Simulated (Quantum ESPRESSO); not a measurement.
Runs of Quantum ESPRESSO 7.5 on BaO2. It takes space group I4/mmm (No. 139, tetragonal). The conventional cell has a = 3.802 Å, b = 3.802 Å, c = 6.779 Å, α = 90.00°, β = 90.00°, γ = 90.00°. Ba (site symmetry 4/mmm) has 10 O at 2.65 to 2.79 Å as nearest neighbours. Around O (site symmetry 4mm) lie 1 O at 1.48 Å. 

```csv
task,level,potentials or basis,k mesh,cutoff (eV),symmetry,SCF threshold,form of the LDA correlation,gap on the mesh (eV),pressure (GPa),V0 of scaled cells (Å³/atom),B0 (GPa),largest force (eV/Å)
band structure,r2SCAN,SG15 PBE 1.2,8 × 8 × 8,1197,off,1e-08 Ry,-,(b),1.2,-,-,0.04
band structure,LDA,GBRV 1.5 LDA,10 × 10 × 10,612,-,6e-10 Ry,PZ81,2.03,(d),-,-,(a)
equation of state,PBEsol,GBRV 1.5 PBEsol,10 × 10 × 10,612,-,6e-10 Ry,-,-,-,16.29,91,-
band structure,PBEsol,GBRV 1.5 PBEsol,10 × 10 × 10,612,-,6e-10 Ry,-,2.09,-0.3,-,-,0.09
equation of state,LDA,GBRV 1.5 LDA,10 × 10 × 10,612,-,6e-10 Ry,PZ81,-,-,(c),103,-
```

Alike in all rows: no spin polarisation; cell as given; smearing fermi-dirac 0.05 eV.

Problem. Fill in the values left out.

Solution. (a) 0.32; (b) 2.67; (c) 15.74; (d) -3.6.

Caveats: spin-orbit coupling is left out, which moves the levels of the heavy elements (some runs); the cell was scaled at fixed shape and fractional positions, which overstates the stiffness of a crystal with free parameters, most of all of layers and chains (some runs); the potentials were made for another functional, which shifts forces and pressure (some runs); some levels on the path didn't converge (some runs).

A k mesh can miss the band edges, and the runs leave out spin-orbit coupling on Ba.

Runs at the PBE level aren't shown here.

Wall time of the runs with 3 atoms in the input: LDA band structure, 26 s; PBEsol band structure, 27 s; LDA equation of state, 1.9 min; PBEsol equation of state, 2.1 min; r2SCAN band structure, 22 min. They ran on 2 MPI ranks of Intel Xeon 6975P-C (Granite Rapids) or Intel Xeon Platinum 8488C (Sapphire Rapids). The times give a sense of scale, and aren't a controlled comparison. The hosts were shared with other jobs.
